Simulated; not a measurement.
**AlFe2B2: what changed settings do**

The reference input for the program (plane-wave DFT with PAW):

```yaml
crystal:
  lattice:
    - [1.46085, -5.49955, 0.0]
    - [1.46085, 5.49955, 0.0]
    - [0.0, 0.0, 2.8563]
  atoms:
    - { symbol: Al, position: [0.5, 0.5, 0.5] }
    - { symbol: Fe, position: [0.85404, 0.14596, 0.0], spin: 4.0 }
    - { symbol: Fe, position: [0.14596, 0.85404, 0.0], spin: 4.0 }
    - { symbol: B, position: [0.2932, 0.7068, 0.5] }
    - { symbol: B, position: [0.7068, 0.2932, 0.5] }
basis:
  ecutwfc: 420
kpoints:
  mp_grid: { grid: [6, 6, 6] }
hamiltonian:
  xc: pbe
scf:
  occupations: { method: gaussian, width: 0.1 }
  lower_state_search: "off"
output:
  forces: true
  stress: true
  eigenvalues: true
  populations: true
magnetization:
  spin_polarized: true
```

Command:

```bash
dft run input.yaml --threads 1 --pin off --max-ram 1331MiB --backend cpu --events-out ev --progress --plain --runs-dir out
```

The run converges in 12 SCF iterations on 52 irreducible k-points: pressure -0.97 GPa, largest force 0.151 eV/Å, no gap, cell moment 2.56 μB.

The inputs are trials, many of them unsound on purpose. Their numbers show the effect of the settings and aren't properties of the material. Each trial's input is given as a difference from the reference's; energies are extrapolated to zero smearing where there is one, and pressure is positive in compression. Charged cells sit in a uniform background, and their pressures hang on that convention.

Trial 1:

```diff
 crystal:
   atoms:
-    - { symbol: Fe, position: [0.85404, 0.14596, 0.0], spin: 4.0 }
-    - { symbol: Fe, position: [0.14596, 0.85404, 0.0], spin: 4.0 }
+    - { symbol: Fe, position: [0.85404, 0.14596, 0.0], spin: 1.41 }
+    - { symbol: Fe, position: [0.14596, 0.85404, 0.0], spin: 1.41 }
 kpoints:
-  mp_grid: { grid: [6, 6, 6] }
+  mp_grid: { grid: [2, 2, 2], shift: [0.92, 0.19, 0.83] }
 scf:
+  max_iter: 60
```

The run converges in 15 SCF iterations on 8 irreducible k-points: energy 39.4 meV per atom above the reference, pressure 2.46 GPa, largest force 0.258 eV/Å, no gap, cell moment 3.00 μB. It warns that the mesh lowers the symmetry.

Trial 2:

```diff
 crystal:
   atoms:
-    - { symbol: Fe, position: [0.85404, 0.14596, 0.0], spin: 4.0 }
-    - { symbol: Fe, position: [0.14596, 0.85404, 0.0], spin: 4.0 }
+    - { symbol: Fe, position: [0.85404, 0.14596, 0.0], spin: 1.41 }
+    - { symbol: Fe, position: [0.14596, 0.85404, 0.0], spin: 1.41 }
 kpoints:
-  mp_grid: { grid: [6, 6, 6] }
+  mp_grid: { grid: [4, 4, 4] }
 hamiltonian:
+  dispersion: d3bjatm
 scf:
-  occupations: { method: gaussian, width: 0.1 }
+  occupations: { method: gaussian, width: 0.05 }
+  convergence: { dr2_threshold: "1e-4 eV" }
```

The run converges in 17 SCF iterations on 21 irreducible k-points: pressure -6.72 GPa, largest force 0.092 eV/Å, no gap, cell moment 2.40 μB. It warns that the SCF threshold is loose for the forces; that the SCF threshold is loose for the stress.

Trial 3:

```diff
 crystal:
   atoms:
-    - { symbol: Fe, position: [0.85404, 0.14596, 0.0], spin: 4.0 }
-    - { symbol: Fe, position: [0.14596, 0.85404, 0.0], spin: 4.0 }
+    - { symbol: Fe, position: [0.85404, 0.14596, 0.0], spin: 1.41 }
+    - { symbol: Fe, position: [0.14596, 0.85404, 0.0], spin: 1.41 }
 basis:
-  ecutwfc: 420
+  ecutwfc: "21 Ry"
```

The run converges in 16 SCF iterations on 52 irreducible k-points: energy 364 meV per atom above the reference, pressure 2.49 GPa, largest force 0.216 eV/Å, no gap, cell moment 2.60 μB. It warns that the cutoff lies under the recommended one, 420 eV for these potentials.

Trial 4:

```diff
 crystal:
   atoms:
-    - { symbol: Fe, position: [0.85404, 0.14596, 0.0], spin: 4.0 }
-    - { symbol: Fe, position: [0.14596, 0.85404, 0.0], spin: 4.0 }
+    - { symbol: Fe, position: [0.85404, 0.14596, 0.0], spin: 1.41 }
+    - { symbol: Fe, position: [0.14596, 0.85404, 0.0], spin: 1.41 }
+total_charge: -0.5
 kpoints:
-  mp_grid: { grid: [6, 6, 6] }
+  mp_grid: { grid: [1, 7, 2] }
```

The run converges in 14 SCF iterations on 8 irreducible k-points: pressure -10.80 GPa (with the neutralising background of the charged cell), largest force 0.429 eV/Å, no gap, cell moment 2.51 μB. It warns that the mesh lowers the symmetry.

Trial 5:

```diff
 crystal:
   atoms:
-    - { symbol: Fe, position: [0.85404, 0.14596, 0.0], spin: 4.0 }
-    - { symbol: Fe, position: [0.14596, 0.85404, 0.0], spin: 4.0 }
+    - { symbol: Fe, position: [0.85404, 0.14596, 0.0] }
+    - { symbol: Fe, position: [0.14596, 0.85404, 0.0] }
 kpoints:
-  mp_grid: { grid: [6, 6, 6] }
+  mp_grid: { grid: [2, 2, 2] }
 scf:
-  lower_state_search: "off"
 output:
-  populations: true
-magnetization:
-  spin_polarized: true
```

The run converges in 8 SCF iterations on 6 irreducible k-points: energy 256 meV per atom above the reference, pressure 0.56 GPa, largest force 0.660 eV/Å, no gap.

Trial 6:

```diff
 crystal:
   atoms:
-    - { symbol: Fe, position: [0.85404, 0.14596, 0.0], spin: 4.0 }
-    - { symbol: Fe, position: [0.14596, 0.85404, 0.0], spin: 4.0 }
+    - { symbol: Fe, position: [0.85404, 0.14596, 0.0], spin: 1.41 }
+    - { symbol: Fe, position: [0.14596, 0.85404, 0.0], spin: 1.41 }
 basis:
-  ecutwfc: 420
+  ecutwfc: 190
 kpoints:
-  mp_grid: { grid: [6, 6, 6] }
+  mp_grid: { grid: [6, 3, 6] }
 hamiltonian:
-  xc: pbe
+  xc: pbesol
+  dispersion: d3bj
 scf:
-  occupations: { method: gaussian, width: 0.1 }
+  occupations: { method: methfessel_paxton, width: 0.44 }
```

The run converges in 14 SCF iterations on 40 irreducible k-points: pressure -10.22 GPa (unreliable at so low a cutoff), largest force 1.598 eV/Å (unreliable too), no gap, cell moment 2.58 μB. It warns that the cutoff lies under the recommended one, 420 eV for these potentials; that the state wasn't tested for a lower one; that the mesh lowers the symmetry.

Trial 7 (volume scaled):

```diff
 crystal:
   lattice:
-    - [1.46085, -5.49955, 0.0]
-    - [1.46085, 5.49955, 0.0]
-    - [0.0, 0.0, 2.8563]
+    - [1.4848026179, -5.5897225841, 0.0]
+    - [1.4848026179, 5.5897225841, 0.0]
+    - [0.0, 0.0, 2.903132914]
   atoms:
-    - { symbol: Fe, position: [0.85404, 0.14596, 0.0], spin: 4.0 }
-    - { symbol: Fe, position: [0.14596, 0.85404, 0.0], spin: 4.0 }
+    - { symbol: Fe, position: [0.85404, 0.14596, 0.0] }
+    - { symbol: Fe, position: [0.14596, 0.85404, 0.0] }
 kpoints:
-  mp_grid: { grid: [6, 6, 6] }
+  mp_grid: { grid: [2, 2, 2] }
 hamiltonian:
-  xc: pbe
+  xc: pbesol
 scf:
-  lower_state_search: "off"
 output:
-  populations: true
+  dos: {}
-magnetization:
-  spin_polarized: true
```

The run converges in 9 SCF iterations on 6 irreducible k-points: pressure -15.92 GPa, largest force 1.099 eV/Å, no gap.

Trial 8:

```diff
 crystal:
   atoms:
-    - { symbol: Fe, position: [0.85404, 0.14596, 0.0], spin: 4.0 }
-    - { symbol: Fe, position: [0.14596, 0.85404, 0.0], spin: 4.0 }
+    - { symbol: Fe, position: [0.85404, 0.14596, 0.0], spin: 1.41 }
+    - { symbol: Fe, position: [0.14596, 0.85404, 0.0], spin: 1.41 }
 kpoints:
-  mp_grid: { grid: [6, 6, 6] }
+  mp_grid: { grid: [1, 2, 1], shift: [0.5, 0.5, 0.5] }
 hamiltonian:
-  xc: pbe
+  xc: pbesol
```

The run converges in 13 SCF iterations on 1 irreducible k-point: pressure -10.33 GPa, largest force 0.970 eV/Å, gap on the sampled k-points 1.21 eV (the reference is a metal, so it comes from the sampling or the changed settings), cell moment 3.00 μB. It warns that the mesh lowers the symmetry.

Trial 9:

```diff
 crystal:
   atoms:
-    - { symbol: Fe, position: [0.85404, 0.14596, 0.0], spin: 4.0 }
-    - { symbol: Fe, position: [0.14596, 0.85404, 0.0], spin: 4.0 }
+    - { symbol: Fe, position: [0.85404, 0.14596, 0.0], spin: 1.41 }
+    - { symbol: Fe, position: [0.14596, 0.85404, 0.0], spin: 1.41 }
 basis:
-  ecutwfc: 420
+  ecutwfc: "17 Ry"
```

The run converges in 14 SCF iterations on 52 irreducible k-points: energy 2.40 eV per atom above the reference, pressure 3.90 GPa (unreliable at so low a cutoff), largest force 0.591 eV/Å (unreliable too), no gap, cell moment 2.79 μB. It warns that the cutoff lies under the recommended one, 420 eV for these potentials.

Trial 10:

```diff
 crystal:
   atoms:
-    - { symbol: Fe, position: [0.85404, 0.14596, 0.0], spin: 4.0 }
-    - { symbol: Fe, position: [0.14596, 0.85404, 0.0], spin: 4.0 }
+    - { symbol: Fe, position: [0.85404, 0.14596, 0.0], spin: 1.41 }
+    - { symbol: Fe, position: [0.14596, 0.85404, 0.0], spin: 1.41 }
 basis:
-  ecutwfc: 420
+  ecutwfc: 480
+  ecutrho_ratio: -4
 kpoints:
-  mp_grid: { grid: [6, 6, 6] }
+  mp_grid: { kspacing: 1.2 }
 scf:
+  n_extra_bands: 2
+  max_iter: 61
```

The program refuses the input:

```text
Error: YAML parse error: error: line 14 column 18: invalid u32
```

Next try, with these keys changed back:

```diff
 basis:
-  ecutrho_ratio: -4
```

The run converges in 14 SCF iterations on 6 irreducible k-points: energy 69.7 meV per atom above the reference, pressure 5.24 GPa, largest force 0.239 eV/Å, no gap, cell moment 3.50 μB. It warns that the bands leave little room for a larger moment.

Wall time of the runs with 5 atoms in the input, where recorded: PBEsol single point (2 runs), 4.5 to 5.2 s each; PBE single point (7 runs), 3.7 to 30 s each; PBEsol+D3(BJ) single point, 13 s; PBE+D3(BJ)+ATM single point, 25 s. They ran on one thread (processor not recorded). The times give a sense of scale, and aren't a controlled comparison. The program was a development build.
